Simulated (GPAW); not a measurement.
# C (P6_3/mmc) in GPAW: a series of runs

Runs on C. Level: GLLB-SC. Tasks: single point, dielectric tensor.

The COD entry that gives the cell may itself be a prediction, so a difference from it is no test against experiment.

All numbers are computed with GPAW 26.7.0; they aren't measurements. Logs are shortened: lines on timing, memory, paths and dates and some standing lists are left out, and cuts for length are marked. The log counts tension as positive stress, the text compression.

## Step 1: The crystal as given

It takes space group P6_3/mmc (No. 194, hexagonal). The conventional cell has a = 2.522 Å, b = 2.522 Å, c = 8.237 Å, α = 90.00°, β = 90.00°, γ = 120.00°. C (site symmetry 3m) is surrounded by 4 C at 1.54 Å. C (site symmetry 3m) is surrounded by 4 C at 1.54 Å.

This is a hexagonal form of diamond, not graphite.

## Step 2: Single point, GLLB-SC

run.py

```python
from ase.dft.bandgap import bandgap
from ase.io import read, write
from gpaw import GPAW, PW

atoms = read('POSCAR')

calc = GPAW(mode=PW(600),
            xc='GLLBSC',
            kpts={'size': (10, 10, 3), 'gamma': True},
            occupations={'name': 'fermi-dirac', 'width': 0.05},
            nbands=32,
            convergence={'density': 1e-05, 'energy': 1e-05},
            maxiter=80,
            txt='gpaw.txt')
atoms.calc = calc
energy = atoms.get_potential_energy()
calc.write('gs.gpw')
write('result.traj', atoms)
print('Fermi level:', round(calc.get_fermi_level(), 4), 'eV')
print(f'Gap: {bandgap(calc)[0]:.4f} eV, direct: {bandgap(calc, direct=True)[0]:.4f} eV')
```

POSCAR

```
C
1.0
    2.5221000000      0.0000000000      0.0000000000
   -1.2610500000      2.1842026709      0.0000000000
    0.0000000000      0.0000000000      8.2371000000
C
8
Direct
    0.6666666667      0.3333333333      0.8437500000
    0.3333333333      0.6666666667      0.3437500000
    0.6666666667      0.3333333333      0.6562500000
    0.3333333333      0.6666666667      0.1562500000
    0.0000000000      0.0000000000      0.9062500000
    0.0000000000      0.0000000000      0.4062500000
    0.0000000000      0.0000000000      0.5937500000
    0.0000000000      0.0000000000      0.0937500000
```

Potentials or basis: the program's PAW data sets (release 1.2.1) made for this functional, pw.

Started as:

```bash
> OMP_NUM_THREADS=1 python run.py
```

gpaw.txt:

```text
___ ___ ___ _ _ _
 |   |   |_  | | | |
 | | | | | . | | | |
 |__ |  _|___|_____|  26.7.0
 |___|_|

Input parameters:
  convergence: {density: 1e-05,
                energy: 1e-05}
  kpts: {gamma: True,
         size: (10, 10, 3)}
  maxiter: 80
  mode: {ecut: 600.0,
         name: pw}
  nbands: 32
  occupations: {name: fermi-dirac,
                width: 0.05}
  xc: GLLBSC

System changes: positions, numbers, cell, pbc, initial_charges, initial_magmoms

Initialize ...

species:
  C:
    name:    Carbon
    Z:       6.0
    valence: 4
    core:    2
    charge:  0.0  # [|e|]
    compensation charges:
      type: gauss
      rc: 0.20  # [Å]
      lmax: 2
    cutoffs:
      filter: 1.14  # [Å]
      core: 1.14  # [Å]
    projectors
    | kind |    occ | energy [eV] | rcut [Å] |
    |------|--------|-------------|----------|
    |   2s |  2.000 |     -16.165 |    0.635 |
    |   2p |  2.000 |      -7.173 |    0.635 |
    |    s |        |      11.046 |    0.635 |
    |    p |        |      20.038 |    0.635 |
    |    d |        |       0.000 |    0.635 |

    Using partial waves for C as LCAO basis

Reference energy: -8182.270468  # eV

Spin-paired calculation

Convergence criteria:
 Maximum [total energy] change in last 3 cyles: 1e-05 eV / valence electron
 Maximum integral of absolute [dens]ity change: 1e-05 electrons / valence electron
 Maximum integral of absolute [eigenst]ate change: 4e-08 eV^2 / valence electron
 Maximum number of scf [iter]ations: 80
 (Square brackets indicate name in SCF output, whereas a 'c' in
 the SCF output indicates the quantity has converged.)

Symmetries present (total): 12

  ( 1  1  0)  ( 1  1  0)  ( 1  0  0)  ( 1  0  0)  ( 0  1  0)  ( 0  1  0)
  ( 0 -1  0)  (-1  0  0)  ( 0  1  0)  (-1 -1  0)  ( 1  0  0)  (-1 -1  0)
  ( 0  0  1)  ( 0  0 -1)  ( 0  0  1)  ( 0  0 -1)  ( 0  0 -1)  ( 0  0  1)

  ( 0 -1  0)  ( 0 -1  0)  (-1  0  0)  (-1  0  0)  (-1 -1  0)  (-1 -1  0)
  ( 1  1  0)  (-1  0  0)  ( 1  1  0)  ( 0 -1  0)  ( 1  0  0)  ( 0  1  0)
  ( 0  0 -1)  ( 0  0  1)  ( 0  0  1)  ( 0  0 -1)  ( 0  0  1)  ( 0  0 -1)

300 k-points: 10 x 10 x 3 Monkhorst-Pack grid + [1/20,1/20,0.000000]
36 k-points in the irreducible part of the Brillouin zone
       k-points in crystal coordinates                weights
   0:     0.00000000    0.00000000    0.00000000          1/300
   1:     0.00000000    0.00000000    0.33333333          2/300
   2:     0.10000000    0.00000000   -0.33333333          6/300
   3:     0.10000000    0.00000000    0.00000000          6/300
   4:     0.10000000    0.00000000    0.33333333          6/300
   5:     0.20000000   -0.10000000    0.00000000          6/300
   6:     0.20000000   -0.10000000    0.33333333         12/300
   7:     0.20000000    0.00000000   -0.33333333          6/300
   8:     0.20000000    0.00000000    0.00000000          6/300
   9:     0.20000000    0.00000000    0.33333333          6/300
          ...
  35:     0.50000000    0.50000000    0.33333333          6/300

Wave functions: Plane wave expansion
  Cutoff energy: 600.000 eV
  Number of coefficients (min, max): 1461, 1535
  Pulay-stress correction: 0.000000 eV/Ang^3 (de/decut=0.000000)
  Using FFTW library
  ScaLapack parameters: grid=1x1, blocksize=None
  Wavefunction extrapolation:
    Improved wavefunction reuse through dual PAW basis

Occupation numbers: Fermi-Dirac:
  width: 0.0500  # eV

Eigensolver
   Davidson(niter=2)

Densities:
  Coarse grid: 15*15*48 grid
  Fine grid: 30*30*96 grid
  Total Charge: 0.000000

Density mixing:
  Method: separate
  Backend: msr1
  Linear mixing parameter: 0.05
  old densities: 10
  Width of damping distribution: 1.1
  Damping of long wavelength oscillations: 20

Hamiltonian:
  XC and Coulomb potentials evaluated on a 30*30*96 grid
  Using the GLLBSC Exchange-Correlation functional
  External potential:
    NoExternalPotential

XC parameters: GLLBSC functional being used consists of
  -----------------------------------------------------------------------
  | Weight | Module     | Description                                   |
  -----------------------------------------------------------------------
  |  1.000 | SCREENING  | GGA_X_PBE_SOL with 2 nearest neighbor stencil |
  |  1.000 | RESPONSE   | eps=0.0500 eV                                 |
  |  1.000 | XC         | GGA_C_PBE_SOL with 2 nearest neighbor stencil |
  -----------------------------------------------------------------------

Number of atoms: 8
Number of atomic orbitals: 32
Number of bands in calculation: 32
Number of valence electrons: 32
Bands to converge: occupied

... initialized

Initializing position-dependent things.

Density initialized from atomic densities
Creating initial wave functions:
  32 bands from LCAO basis set

       C
           C
           C
       C

       CC

        C
       C

Atomic positions and initial magnetic moments

Positions:
   0 C      1.261050    0.728068    6.950053    ( 0.0000,  0.0000,  0.0000)
   1 C     -0.000000    1.456135    2.831503    ( 0.0000,  0.0000,  0.0000)
   2 C      1.261050    0.728068    5.405597    ( 0.0000,  0.0000,  0.0000)
   3 C     -0.000000    1.456135    1.287047    ( 0.0000,  0.0000,  0.0000)
   4 C      0.000000    0.000000    7.464872    ( 0.0000,  0.0000,  0.0000)
   5 C      0.000000    0.000000    3.346322    ( 0.0000,  0.0000,  0.0000)
   6 C      0.000000    0.000000    4.890778    ( 0.0000,  0.0000,  0.0000)
   7 C      0.000000    0.000000    0.772228    ( 0.0000,  0.0000,  0.0000)

Unit cell:
           periodic     x           y           z      points  spacing
  1. axis:    yes    2.522100    0.000000    0.000000    15     0.1456
  2. axis:    yes   -1.261050    2.184203    0.000000    15     0.1456
  3. axis:    yes    0.000000    0.000000    8.237100    48     0.1716

  Lengths:   2.522100   2.522100   8.237100
  Angles:   90.000000  90.000000 120.000000

Effective grid spacing dv^(1/3) = 0.1614

iter:   1   -75.000301
iter:   2   -79.285418   -1.14  -0.86
iter:   3   -76.857924   -1.33  -0.83
iter:   4   -77.983075   -1.11  -1.25
iter:   5   -77.615592   -3.00  -1.08
iter:   6   -77.164972   -1.56  -1.18
iter:   7   -77.084851   -3.77  -2.06
iter:   8   -77.089611   -5.23  -3.02
iter:   9   -77.096305   -5.12  -2.90
iter:  10   -77.097610   -6.34  -4.04
iter:  11   -77.098387   -7.56c -4.17
iter:  12   -77.098607   -9.57c -4.98
iter:  13   -77.098658c -10.92c -5.79c

Converged after 13 iterations.

Dipole moment: (-0.000000, -0.000000, -0.000000) |e|*Ang

Energy contributions relative to reference atoms: (reference = -8182.270468)

Kinetic:        +73.962278
Potential:      -71.454065
External:        +0.000000
XC:             -79.814865
Entropy (-ST):   -0.000000
Local:           +0.207993
SIC:             +0.000000
--------------------------
Free energy:    -77.098658
Extrapolated:   -77.098658

GLLBSC response reference energy: 11.37178 eV (from HOMO)

Showing only first 2 kpts
 Kpt  Band  Eigenvalues  Occupancy
  0    14     11.37176    2.00000
  0    15     11.37177    2.00000
  0    16     16.73503    0.00000
  0    17     16.73504    0.00000

  1    14     11.03972    2.00000
  1    15     11.03973    2.00000
  1    16     17.12617    0.00000
  1    17     17.12618    0.00000

Fermi level: 13.32425

Gap: 4.435 eV
Transition (v -> c):
  (s=0, k=0, n=15, [0.00, 0.00, 0.00]) -> (s=0, k=22, n=16, [0.40, 0.00, 0.00])
Direct/indirect transitions are different
Direct gap: 5.363 eV
Transition at: (s=0, k=0, n=15, [0.00, 0.00, 0.00])
Writing to gs.gpw (mode='')
```

It took 42 s on 1 thread of Arm Neoverse V1, shared host; peak memory 0.21 GiB.

What came out:

```yaml
Band_gap_on_the_k_mesh_Kohn-Sham_part_alone: 4.44 eV, indirect (least direct gap 5.36 eV)
```

Caveat: a model potential gives levels but no total energy; an odd mesh through Γ misses points on the zone boundary, where band edges often lie.

## Step 3: Dielectric tensor, GLLB-SC

run.py

```python
import numpy as np
from ase.dft.bandgap import bandgap
from ase.io import read, write
from gpaw import GPAW, PW
from gpaw.response.df import DielectricFunction

atoms = read('POSCAR')

calc = GPAW(mode=PW(600),
            xc='GLLBSC',
            kpts={'size': (10, 10, 3), 'gamma': True},
            occupations={'name': 'fermi-dirac', 'width': 0.001},
            nbands=32,
            convergence={'density': 1e-06},
            maxiter=150,
            txt='gpaw.txt')
atoms.calc = calc
energy = atoms.get_potential_energy()
calc.write('gs.gpw')
write('result.traj', atoms)
print('Fermi level:', round(calc.get_fermi_level(), 4), 'eV')
print(f'Gap: {bandgap(calc)[0]:.4f} eV, direct: {bandgap(calc, direct=True)[0]:.4f} eV')

for size in [(11, 11, 3), (15, 15, 4)]:
    name = 'x'.join(str(n) for n in size)
    dense = calc.fixed_density(kpts={'size': size, 'gamma': True},
                               nbands=102, convergence={'bands': 96},
                               update_fermi_level=True, txt=f'dense-{name}.txt')
    dense.write(f'{name}.gpw', mode='all')
    df = DielectricFunction(f'{name}.gpw', frequencies=np.array([0.0]), hilbert=False, eta=0.001,
                            ecut=60, nbands=96, intraband=False, txt=f'df-{name}.txt')
    for xc in ['RPA', 'LR0.1', 'LR0.3']:
        for direction in ['x', 'y', 'z', [0, 1, 1], [1, 0, 1], [1, 1, 0]]:
            e0, e = df.get_macroscopic_dielectric_constant(xc=xc, direction=direction)
            print(f'{name} {xc} {direction}: {e0:.4f} without, {e:.4f} with local fields')
```

POSCAR is that of step 2.

Potentials or basis: the program's PAW data sets (release 1.2.1) made for this functional, pw.

Started as:

```bash
> OMP_NUM_THREADS=1 python run.py
```

gpaw.txt:

```text
___ ___ ___ _ _ _
 |   |   |_  | | | |
 | | | | | . | | | |
 |__ |  _|___|_____|  26.7.0
 |___|_|

Input parameters:
  convergence: {density: 1e-06}
  kpts: {gamma: True,
         size: (10, 10, 3)}
  maxiter: 150
  mode: {ecut: 600.0,
         name: pw}
  nbands: 32
  occupations: {name: fermi-dirac,
                width: 0.001}
  xc: GLLBSC

System changes: positions, numbers, cell, pbc, initial_charges, initial_magmoms

Initialize ...

species:
  C:
    name:    Carbon
    Z:       6.0
    valence: 4
    core:    2
    charge:  0.0  # [|e|]
    compensation charges:
      type: gauss
      rc: 0.20  # [Å]
      lmax: 2
    cutoffs:
      filter: 1.14  # [Å]
      core: 1.14  # [Å]
    projectors
    | kind |    occ | energy [eV] | rcut [Å] |
    |------|--------|-------------|----------|
    |   2s |  2.000 |     -16.165 |    0.635 |
    |   2p |  2.000 |      -7.173 |    0.635 |
    |    s |        |      11.046 |    0.635 |
    |    p |        |      20.038 |    0.635 |
    |    d |        |       0.000 |    0.635 |

    Using partial waves for C as LCAO basis

Reference energy: -8182.270468  # eV

Spin-paired calculation

Convergence criteria:
 Maximum [total energy] change in last 3 cyles: 0.0005 eV / valence electron
 Maximum integral of absolute [dens]ity change: 1e-06 electrons / valence electron
 Maximum integral of absolute [eigenst]ate change: 4e-08 eV^2 / valence electron
 Maximum number of scf [iter]ations: 150
 (Square brackets indicate name in SCF output, whereas a 'c' in
 the SCF output indicates the quantity has converged.)

Symmetries present (total): 12

  ( 1  1  0)  ( 1  1  0)  ( 1  0  0)  ( 1  0  0)  ( 0  1  0)  ( 0  1  0)
  ( 0 -1  0)  (-1  0  0)  ( 0  1  0)  (-1 -1  0)  ( 1  0  0)  (-1 -1  0)
  ( 0  0  1)  ( 0  0 -1)  ( 0  0  1)  ( 0  0 -1)  ( 0  0 -1)  ( 0  0  1)

  ( 0 -1  0)  ( 0 -1  0)  (-1  0  0)  (-1  0  0)  (-1 -1  0)  (-1 -1  0)
  ( 1  1  0)  (-1  0  0)  ( 1  1  0)  ( 0 -1  0)  ( 1  0  0)  ( 0  1  0)
  ( 0  0 -1)  ( 0  0  1)  ( 0  0  1)  ( 0  0 -1)  ( 0  0  1)  ( 0  0 -1)

300 k-points: 10 x 10 x 3 Monkhorst-Pack grid + [1/20,1/20,0.000000]
36 k-points in the irreducible part of the Brillouin zone
       k-points in crystal coordinates                weights
   0:     0.00000000    0.00000000    0.00000000          1/300
   1:     0.00000000    0.00000000    0.33333333          2/300
   2:     0.10000000    0.00000000   -0.33333333          6/300
   3:     0.10000000    0.00000000    0.00000000          6/300
   4:     0.10000000    0.00000000    0.33333333          6/300
   5:     0.20000000   -0.10000000    0.00000000          6/300
   6:     0.20000000   -0.10000000    0.33333333         12/300
   7:     0.20000000    0.00000000   -0.33333333          6/300
   8:     0.20000000    0.00000000    0.00000000          6/300
   9:     0.20000000    0.00000000    0.33333333          6/300
          ...
  35:     0.50000000    0.50000000    0.33333333          6/300

Wave functions: Plane wave expansion
  Cutoff energy: 600.000 eV
  Number of coefficients (min, max): 1461, 1535
  Pulay-stress correction: 0.000000 eV/Ang^3 (de/decut=0.000000)
  Using FFTW library
  ScaLapack parameters: grid=1x1, blocksize=None
  Wavefunction extrapolation:
    Improved wavefunction reuse through dual PAW basis

Occupation numbers: Fermi-Dirac:
  width: 0.0010  # eV

Eigensolver
   Davidson(niter=2)

Densities:
  Coarse grid: 15*15*48 grid
  Fine grid: 30*30*96 grid
  Total Charge: 0.000000

Density mixing:
  Method: separate
  Backend: msr1
  Linear mixing parameter: 0.05
  old densities: 10
  Width of damping distribution: 1.1
  Damping of long wavelength oscillations: 20

Hamiltonian:
  XC and Coulomb potentials evaluated on a 30*30*96 grid
  Using the GLLBSC Exchange-Correlation functional
  External potential:
    NoExternalPotential

XC parameters: GLLBSC functional being used consists of
  -----------------------------------------------------------------------
  | Weight | Module     | Description                                   |
  -----------------------------------------------------------------------
  |  1.000 | SCREENING  | GGA_X_PBE_SOL with 2 nearest neighbor stencil |
  |  1.000 | RESPONSE   | eps=0.0500 eV                                 |
  |  1.000 | XC         | GGA_C_PBE_SOL with 2 nearest neighbor stencil |
  -----------------------------------------------------------------------

Number of atoms: 8
Number of atomic orbitals: 32
Number of bands in calculation: 32
Number of valence electrons: 32
Bands to converge: occupied

... initialized

Initializing position-dependent things.

Density initialized from atomic densities
Creating initial wave functions:
  32 bands from LCAO basis set

       C
           C
           C
       C

       CC

        C
       C

Atomic positions and initial magnetic moments

Positions:
   0 C      1.261050    0.728068    6.950053    ( 0.0000,  0.0000,  0.0000)
   1 C     -0.000000    1.456135    2.831503    ( 0.0000,  0.0000,  0.0000)
   2 C      1.261050    0.728068    5.405597    ( 0.0000,  0.0000,  0.0000)
   3 C     -0.000000    1.456135    1.287047    ( 0.0000,  0.0000,  0.0000)
   4 C      0.000000    0.000000    7.464872    ( 0.0000,  0.0000,  0.0000)
   5 C      0.000000    0.000000    3.346322    ( 0.0000,  0.0000,  0.0000)
   6 C      0.000000    0.000000    4.890778    ( 0.0000,  0.0000,  0.0000)
   7 C      0.000000    0.000000    0.772228    ( 0.0000,  0.0000,  0.0000)

Unit cell:
           periodic     x           y           z      points  spacing
  1. axis:    yes    2.522100    0.000000    0.000000    15     0.1456
  2. axis:    yes   -1.261050    2.184203    0.000000    15     0.1456
  3. axis:    yes    0.000000    0.000000    8.237100    48     0.1716

  Lengths:   2.522100   2.522100   8.237100
  Angles:   90.000000  90.000000 120.000000

Effective grid spacing dv^(1/3) = 0.1614

iter:   1   -75.000301
iter:   2   -79.285418   -1.14  -0.86
iter:   3   -76.857924   -1.33  -0.83
iter:   4   -77.983075   -1.11  -1.25
iter:   5   -77.615592   -3.00  -1.08
iter:   6   -77.164972   -1.56  -1.18
iter:   7   -77.084851   -3.77  -2.06
iter:   8   -77.089611   -5.23  -3.02
iter:   9   -77.096305c  -5.12  -2.90
iter:  10   -77.097610c  -6.34  -4.04
iter:  11   -77.098387c  -7.56c -4.17
iter:  12   -77.098607c  -9.57c -4.98
iter:  13   -77.098658c -10.92c -5.79
iter:  14   -77.098679c -10.67c -5.85
iter:  15   -77.098679c -12.29c -6.42c

Converged after 15 iterations.

Dipole moment: (-0.000000, -0.000000, -0.000000) |e|*Ang

Energy contributions relative to reference atoms: (reference = -8182.270468)

Kinetic:        +73.964157
Potential:      -71.455845
External:        +0.000000
XC:             -79.815044
Entropy (-ST):   -0.000000
Local:           +0.208053
SIC:             +0.000000
--------------------------
Free energy:    -77.098679
Extrapolated:   -77.098679

GLLBSC response reference energy: 11.37179 eV (from HOMO)

Showing only first 2 kpts
 Kpt  Band  Eigenvalues  Occupancy
  0    14     11.37178    2.00000
  0    15     11.37179    2.00000
  0    16     16.73504    0.00000
  0    17     16.73505    0.00000

  1    14     11.03973    2.00000
  1    15     11.03975    2.00000
  1    16     17.12618    0.00000
  1    17     17.12620    0.00000

Fermi level: 12.27751

Gap: 4.435 eV
Transition (v -> c):
  (s=0, k=0, n=15, [0.00, 0.00, 0.00]) -> (s=0, k=22, n=16, [0.40, 0.00, 0.00])
Direct/indirect transitions are different
Direct gap: 5.363 eV
Transition at: (s=0, k=0, n=15, [0.00, 0.00, 0.00])
Writing to gs.gpw (mode='')
```

Wall time 22 min (1 thread of Arm Neoverse V1, shared host); peak memory 0.72 GiB.

What came out:

| Item | Value |
| --- | --- |
| Band gap on the k mesh, Kohn-Sham part alone | 4.44 eV, indirect (least direct gap 5.36 eV) |
| Electronic dielectric tensor (diagonal) | 5.67, 5.67, 5.79 |

Electronic dielectric tensor:
```
5.67 0.00 0.00
0.00 5.67 0.00
0.00 0.00 5.79
```

Caveat: a model potential gives levels but no total energy; the long-wavelength limit can be off by a per cent or two; response on these states lacks terms of the Hamiltonian; an odd mesh through Γ misses points on the zone boundary, where band edges often lie.
